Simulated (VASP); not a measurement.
# SrHfO3 (Pm-3m) in VASP: Born charges and dielectric tensor with LDA

Aim: the Born charges and dielectric tensor of SrHfO3 with LDA.

All numbers are computed with VASP 6.6.1; they aren't measurements. Logs are shortened: lines on timing, memory, paths and dates and some standing lists are left out, and cuts for length are marked.

**1. Starting point**

Symmetry: Pm-3m, No. 221, cubic system. Conventional cell: a = 4.060 Å, b = 4.060 Å, c = 4.060 Å, α = 90.00°, β = 90.00°, γ = 90.00°. Around Sr (site symmetry m-3m) lie 12 O at 2.87 Å. Hf (site symmetry m-3m) is surrounded by 6 O at 2.03 Å. Around O (site symmetry 4/mmm) lie 2 Hf at 2.03 Å.

The cell comes from a database or a generator and needn't be the stable form of this composition.

**2. Born charges and dielectric tensor, LDA**

Input file INCAR:

```
PREC     = Accurate       # precision mode
ENCUT    = 600            # plane-wave cutoff, eV
EDIFF    = 1E-8           # SCF threshold, eV
ISMEAR   = 0              # smearing method
SIGMA    = 0.02           # smearing width, eV
LREAL    = F              # projectors in reciprocal space
LASPH    = T              # aspherical terms in the spheres
NELM     = 100            # most SCF steps
ALGO     = Normal         # electronic algorithm
ISIF     = 2              # what is computed and relaxed
LWAVE    = F              # write WAVECAR
LCHARG   = F              # write CHGCAR
LEPSILON = T              # dielectric tensor by DFPT
IBRION   = 8              # ionic algorithm
NSW      = 1              # ionic steps
```

Input file KPOINTS:

```
Automatic mesh
0
Gamma
  6 6 6
```

Input file POSCAR:

```
SrHfO3
1.0
    4.0599200000      0.0000000000      0.0000000000
    0.0000000000      4.0599200000      0.0000000000
    0.0000000000      0.0000000000      4.0599200000
Sr Hf O
1 1 3
Direct
    0.5000000000      0.5000000000      0.5000000000
    0.0000000000      0.0000000000      0.0000000000
    0.0000000000      0.5000000000      0.0000000000
    0.0000000000      0.0000000000      0.5000000000
    0.5000000000      0.0000000000      0.0000000000
```

Potentials or basis: VASP PAW LDA potentials, release 64 (Sr_sv, Hf, O).

Command:

```bash
> cat potpaw_LDA.64/Sr_sv/POTCAR potpaw_LDA.64/Hf/POTCAR potpaw_LDA.64/O/POTCAR > POTCAR
> mpirun -np 1 vasp_std > vasp.out
```

OUTCAR:

```text
PREC = Accurate
   ENCUT = 600
   EDIFF = 1E-8
   ISMEAR = 0
   LREAL = F
   LASPH = T
   NELM = 100
   ISIF = 2
   LEPSILON = T
   IBRION = 8
   NSW = 1

 ion  position               nearest neighbor table
   1  0.500  0.500  0.500-   3 2.87   4 2.87   5 2.87   3 2.87   5 2.87   4 2.87   5 2.87   5 2.87
                             3 2.87   4 2.87   3 2.87   4 2.87   2 3.52   2 3.52   2 3.52   2 3.52
   2  0.000  0.000  0.000-   3 2.03   4 2.03   5 2.03   4 2.03   3 2.03   5 2.03   1 3.52   1 3.52
                             1 3.52   1 3.52   1 3.52   1 3.52   1 3.52   1 3.52
   3  0.000  0.500  0.000-   2 2.03   2 2.03   1 2.87   1 2.87   1 2.87   1 2.87
   4  0.000  0.000  0.500-   2 2.03   2 2.03   1 2.87   1 2.87   1 2.87   1 2.87
   5  0.500  0.000  0.000-   2 2.03   2 2.03   1 2.87   1 2.87   1 2.87   1 2.87

  LATTYP: Found a simple cubic cell.
 ALAT       =     4.0599200000

  Lattice vectors:

 A1 = (   4.0599200000,   0.0000000000,   0.0000000000)
 A2 = (   0.0000000000,   4.0599200000,   0.0000000000)
 A3 = (   0.0000000000,   0.0000000000,   4.0599200000)

Analysis of symmetry for initial positions (statically):
=====================================================================
 Subroutine PRICEL returns:
 Original cell was already a primitive cell.

 Routine SETGRP: Setting up the symmetry group for a
 simple cubic supercell.

 Subroutine GETGRP returns: Found 48 space group operations
 (whereof 48 operations were pure point group operations)
 out of a pool of 48 trial point group operations.

The static configuration has the point symmetry O_h .

Analysis of symmetry for dynamics (positions and initial velocities):
=====================================================================
 Subroutine PRICEL returns:
 Original cell was already a primitive cell.

 Routine SETGRP: Setting up the symmetry group for a
 simple cubic supercell.

 Subroutine GETGRP returns: Found 48 space group operations
 (whereof 48 operations were pure point group operations)
 out of a pool of 48 trial point group operations.

The dynamic configuration has the point symmetry O_h .

 Subroutine INISYM returns: Found 48 space group operations
 (whereof 48 operations are pure point group operations),
 and found     1 'primitive' translations

----------------------------------------------------------------------------------------

                                     Primitive cell

  volume of cell :      66.9195

  direct lattice vectors                    reciprocal lattice vectors
     4.059920000  0.000000000  0.000000000     0.246310272  0.000000000  0.000000000
     0.000000000  4.059920000  0.000000000     0.000000000  0.246310272  0.000000000
     0.000000000  0.000000000  4.059920000     0.000000000  0.000000000  0.246310272

  length of vectors
     4.059920000  4.059920000  4.059920000     0.246310272  0.246310272  0.246310272

  position of ions in fractional coordinates (direct lattice)
     0.500000000  0.500000000  0.500000000
     0.000000000  0.000000000  0.000000000
     0.000000000  0.500000000  0.000000000
     0.000000000  0.000000000  0.500000000
     0.500000000  0.000000000  0.000000000
[... 674 lines left out ...]
    -0.00850  0.00000  0.00000
     0.00000  0.03663 -0.00000
     0.00000  0.00000 -0.00850

 MACROSCOPIC STATIC DIELECTRIC TENSOR (including local field effects in DFT)
 ------------------------------------------------------
           4.363493     0.000000    -0.000000
           0.000000     4.363493    -0.000000
          -0.000000     0.000000     4.363493
 ------------------------------------------------------

 PIEZOELECTRIC TENSOR (including local field effects)  for field in x, y, z        (e  Angst)
          XX          YY          ZZ          XY          YZ          ZX
  --------------------------------------------------------------------------------
  x     0.00000     0.00000     0.00000     0.00000     0.00000     0.00000
  y     0.00000     0.00000     0.00000     0.00000     0.00000     0.00000
  z     0.00000     0.00000     0.00000     0.00000     0.00000     0.00000

 PIEZOELECTRIC TENSOR (including local field effects)  for field in x, y, z        (C/m^2)
          XX          YY          ZZ          XY          YZ          ZX
  --------------------------------------------------------------------------------
  x     0.00000     0.00000     0.00000     0.00000     0.00000     0.00000
  y     0.00000     0.00000     0.00000     0.00000     0.00000     0.00000
  z     0.00000     0.00000     0.00000     0.00000     0.00000     0.00000

 BORN EFFECTIVE CHARGES (including local field effects) (in |e|, cummulative output)
 ---------------------------------------------------------------------------------
 ion    1
    1     2.55896     0.00000     0.00000
    2     0.00000     2.55896     0.00000
    3    -0.00000    -0.00000     2.55896
 ion    2
    1     5.82742     0.00000    -0.00000
    2     0.00000     5.82742    -0.00000
    3    -0.00000     0.00000     5.82742
 ion    3
    1    -1.89408    -0.00000    -0.00000
    2    -0.00000    -4.59821     0.00000
    3     0.00000     0.00000    -1.89408
 ion    4
    1    -1.89408    -0.00000     0.00000
    2     0.00000    -1.89408     0.00000
    3    -0.00000    -0.00000    -4.59821
 ion    5
    1    -4.59821     0.00000     0.00000
    2     0.00000    -1.89408    -0.00000
    3    -0.00000    -0.00000    -1.89408

 INTERNAL STRAIN TENSOR FOR ION    5 for displacements in x,y,z  (eV/Angst):
          X           Y           Z          XY          YZ          ZX
  --------------------------------------------------------------------------------
  x     0.00000     0.00000     0.00000     0.00000     0.00000     0.00000
  y     0.00000     0.00000     0.00000     0.00000     0.00000     0.00000
  z     0.00000     0.00000     0.00000     0.00000     0.00000     0.00000

 SECOND DERIVATIVES (NOT SYMMETRIZED)
 ------------------------------------
               1X          1Y          1Z          2X          2Y          2Z          3X          3Y          3Z          4X          4Y          4Z          5X          5Y          5Z
  1X    -1.759845   -0.000000   -0.000000    3.268526   -0.000000   -0.000000   -1.337396   -0.000000   -0.000000   -1.337396   -0.000000   -0.000000    1.166112    0.000000   -0.000000
  1Y    -0.000000   -1.759845   -0.000000   -0.000000    3.268526    0.000000    0.000000    1.166112   -0.000000   -0.000000   -1.337396    0.000000   -0.000000   -1.337396    0.000000
  1Z    -0.000000   -0.000000   -1.759845    0.000000    0.000000    3.268526    0.000000   -0.000000   -1.337396   -0.000000   -0.000000    1.166112   -0.000000   -0.000000   -1.337396
  2X     3.266787   -0.000000    0.000000  -14.388952   -0.000000    0.000000   -0.247688   -0.000000   -0.000000   -0.247688   -0.000000    0.000000   11.617540    0.000000    0.000000
  2Y    -0.000000    3.266787   -0.000000   -0.000000  -14.388952    0.000000    0.000000   11.617540   -0.000000   -0.000000   -0.247688   -0.000000   -0.000000   -0.247688   -0.000000
  2Z    -0.000000   -0.000000    3.266787    0.000000    0.000000  -14.388952   -0.000000   -0.000000   -0.247688    0.000000   -0.000000   11.617540   -0.000000   -0.000000   -0.247688
  3X    -1.330209    0.000000    0.000000   -0.242674    0.000000    0.000000   -1.623310    0.000000    0.000000   -0.846745    0.000000    0.000000    4.042937    0.000000    0.000000
  3Y     0.000000    1.173905    0.000000   -0.000000   11.626588   -0.000000   -0.000000  -20.890382    0.000000   -0.000000    4.044944    0.000000    0.000000    4.044944   -0.000000
  3Z     0.000000    0.000000   -1.330209    0.000000    0.000000   -0.242674    0.000000    0.000000   -1.623310    0.000000    0.000000    4.042937    0.000000    0.000000   -0.846745
  4X    -1.330209    0.000000    0.000000   -0.242674    0.000000    0.000000   -0.846745    0.000000    0.000000   -1.623310    0.000000    0.000000    4.042937    0.000000    0.000000
  4Y     0.000000   -1.330209    0.000000    0.000000   -0.242674    0.000000    0.000000    4.042937    0.000000    0.000000   -1.623310    0.000000    0.000000   -0.846745    0.000000
  4Z    -0.000000    0.000000    1.173905    0.000000   -0.000000   11.626588    0.000000   -0.000000    4.044944   -0.000000   -0.000000  -20.890382    0.000000    0.000000    4.044944
  5X     1.173905   -0.000000    0.000000   11.626588   -0.000000   -0.000000    4.044944    0.000000   -0.000000    4.044944   -0.000000    0.000000  -20.890382   -0.000000    0.000000
  5Y     0.000000   -1.330209    0.000000    0.000000   -0.242674    0.000000    0.000000    4.042937    0.000000    0.000000   -0.846745    0.000000    0.000000   -1.623310    0.000000
  5Z     0.000000    0.000000   -1.330209    0.000000    0.000000   -0.242674    0.000000    0.000000   -0.846745    0.000000    0.000000    4.042937    0.000000    0.000000   -1.623310

 Eigenvectors and eigenvalues of the dynamical matrix
 ----------------------------------------------------

   1 f  =   18.769333 THz   117.931200 2PiTHz  626.077572 cm-1    77.623691 meV
             X         Y         Z           dx          dy          dz
      2.029960  2.029960  2.029960     0.023465   -0.014412   -0.000000
      0.000000  0.000000  0.000000     0.130189   -0.079958    0.000000
      0.000000  2.029960  0.000000     0.160311    0.497900   -0.000000
      0.000000  0.000000  2.029960     0.160311   -0.098459   -0.000000
      2.029960  0.000000  0.000000    -0.810683   -0.098459   -0.000000
[... 105 lines left out ...]
  15 f/i=    1.410187 THz     8.860465 2PiTHz   47.038766 cm-1     5.832061 meV
             X         Y         Z           dx          dy          dz
      2.029960  2.029960  2.029960    -0.015639   -0.009249   -0.740428
      0.000000  0.000000  0.000000     0.003819    0.002258    0.180788
      0.000000  2.029960  0.000000     0.009275    0.002264    0.439103
      0.000000  0.000000  2.029960     0.009275    0.005485    0.181265
      2.029960  0.000000  0.000000     0.003829    0.005485    0.439103

--------------------------------------------------------------------------------------------------------

 MACROSCOPIC STATIC DIELECTRIC TENSOR IONIC CONTRIBUTION
 ------------------------------------------------------
           4.927726    -0.000000    -0.000000
          -0.000000     4.927726     0.000000
           0.000000     0.000000     4.927726
 ------------------------------------------------------

 ELASTIC MODULI CONTR FROM IONIC RELAXATION (kBar)
 Direction    XX          YY          ZZ          XY          YZ          ZX
 --------------------------------------------------------------------------------
 XX           0.0000      0.0000      0.0000      0.0000      0.0000      0.0000
 YY           0.0000      0.0000      0.0000      0.0000      0.0000      0.0000
 ZZ           0.0000      0.0000      0.0000      0.0000      0.0000      0.0000
 XY           0.0000      0.0000      0.0000      0.0000      0.0000      0.0000
 YZ           0.0000      0.0000      0.0000      0.0000      0.0000      0.0000
 ZX           0.0000      0.0000      0.0000      0.0000      0.0000      0.0000
 --------------------------------------------------------------------------------

 PIEZOELECTRIC TENSOR IONIC CONTR  for field in x, y, z        (C/m^2)
          XX          YY          ZZ          XY          YZ          ZX
  --------------------------------------------------------------------------------
  x     0.00000     0.00000     0.00000     0.00000     0.00000     0.00000
  y     0.00000     0.00000     0.00000     0.00000     0.00000     0.00000
  z     0.00000     0.00000     0.00000     0.00000     0.00000     0.00000
```

Wall time 6.8 min (1 thread of Intel Xeon 6975P-C (Granite Rapids), shared host); peak memory 0.48 GiB.

What came out:

* Band gap on the k mesh: 3.66 eV, indirect (least direct gap 3.93 eV)
* Electronic dielectric tensor (diagonal): 4.36
* Born charges (mean of the diagonal): Sr +2.56; Hf +5.83; O -2.80 e
* Highest phonon frequency at Γ, LO-TO splitting left out: 626 cm⁻¹
* Most unstable mode: 47i cm⁻¹

Levels at points of the mesh, in eV from the valence-band top:
| k point | band 12 | band 13 | band 14 | band 15 | band 16 | band 17 | band 18 | band 19 | band 20 |
| --- | --- | --- | --- | --- | --- | --- | --- | --- | --- |
| (0.00, 0.00, 0.00) | -1.08 | -1.08 | -0.27 | -0.27 | -0.27 | 3.66 | 3.66 | 3.66 | 4.78 |
| (0.50, 0.00, 0.00) | -2.13 | -2.13 | -1.82 | -0.47 | -0.47 | 4.28 | 6.56 | 6.67 | 6.74 |
| (0.50, 0.50, 0.00) | -2.65 | -1.50 | -1.50 | -0.89 | -0.08 | 6.66 | 6.66 | 6.88 | 7.06 |
| (0.50, 0.50, 0.50) | -3.66 | -3.66 | 0.00 | 0.00 | 0.00 | 6.25 | 6.25 | 6.25 | 8.48 |

Phonon frequencies in cm⁻¹ (negative: imaginary):
```csv
q point,frequencies
"(0.000, 0.000, 0.000)",-47 -47 -47 1 1 1 115 115 115 186 186 186 626 626 626
```

Electronic dielectric tensor:
```
4.36 0.00 0.00
0.00 4.36 0.00
0.00 0.00 4.36
```

Born effective charge tensors (e):
atom 1, Sr
```
2.56 0.00 0.00
0.00 2.56 0.00
0.00 0.00 2.56
```
atom 2, Hf
```
5.83 0.00 0.00
0.00 5.83 0.00
0.00 0.00 5.83
```
atom 3, O
```
-1.89  0.00  0.00
 0.00 -4.60  0.00
 0.00  0.00 -1.89
```
atom 4, O
```
-1.89  0.00  0.00
 0.00 -1.89  0.00
 0.00  0.00 -4.60
```
atom 5, O
```
-4.60  0.00  0.00
 0.00 -1.89  0.00
 0.00  0.00 -1.89
```

Caveat: some modes are imaginary; spin-orbit coupling is left out, which moves the levels of the heavy elements. A hybrid or GW would open this gap; LDA tends to underestimate it.
